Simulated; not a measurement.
## All-electron card of ScH$_{2}$

```
CELL_PARAMETERS angstrom
0.00000 2.39158 2.39158
2.39158 0.00000 2.39158
2.39158 2.39158 0.00000
ATOMIC_POSITIONS crystal
Sc 0.00000 0.00000 0.00000
H 0.25000 0.25000 0.25000
H 0.75000 0.75000 0.75000
```

Atoms are numbered in the order listed.

The conventional cell has a = 4.783 Å, b = 4.783 Å, c = 4.783 Å, α = 90.00°, β = 90.00°, γ = 90.00°. Sc (atom 1) is surrounded by 8 H at 2.07 Å. H (atom 2) is surrounded by 4 Sc at 2.07 Å.

The cell is COD entry 9009038, as deposited and not checked against the literature; nothing was relaxed.

Spin polarisation is left out, and whether a magnetic state lies lower isn't shown here.

Levels of theory: DFT, PBE, all-electron LAPW, scalar-relativistic; DFT, PBE, PAW with the program's default frozen-core files, scalar-relativistic.

For LAPW: a Γ-centred 9×9×9 k mesh, Fermi–Dirac smearing of 0.03 eV, basis error target 1 meV/atom, no spin polarisation. PAW takes a cutoff of 420 eV at this cell. The runs share mesh, smearing and spin set-up. Values come from LAPW unless marked.

```yaml
Density_of_states_at_the_Fermi_level_0.2_eV_bin: 0.78 states/eV per cell
Band_gap: "none: with an odd electron count and no spin polarisation the bands can't all be full, a metal in this set-up (spin order or a larger cell could open a gap)"
Löwdin_charges_with_0.06_e_of_the_cell_spilling_out_of_the_atomic_basis_so_their_sizes_and_signs_hang_on_that_basis: Sc1 0.61, H2 -0.27 e
Volume_per_atom: 9.12 Å³
```

Problem. Bader charges (from the PAW run): what does the calculation give?

Solution. Sc1 +1.56, H2 -0.78 e.

Problem. Predict this quantity. Pressure at this cell.

Solution. -0.43 GPa.

Of two timed runs behind this (inputs of 3 atoms), the shorter needed 7 s of wall time and the longer 25 s, on one thread (processor not recorded). The program was a development build.
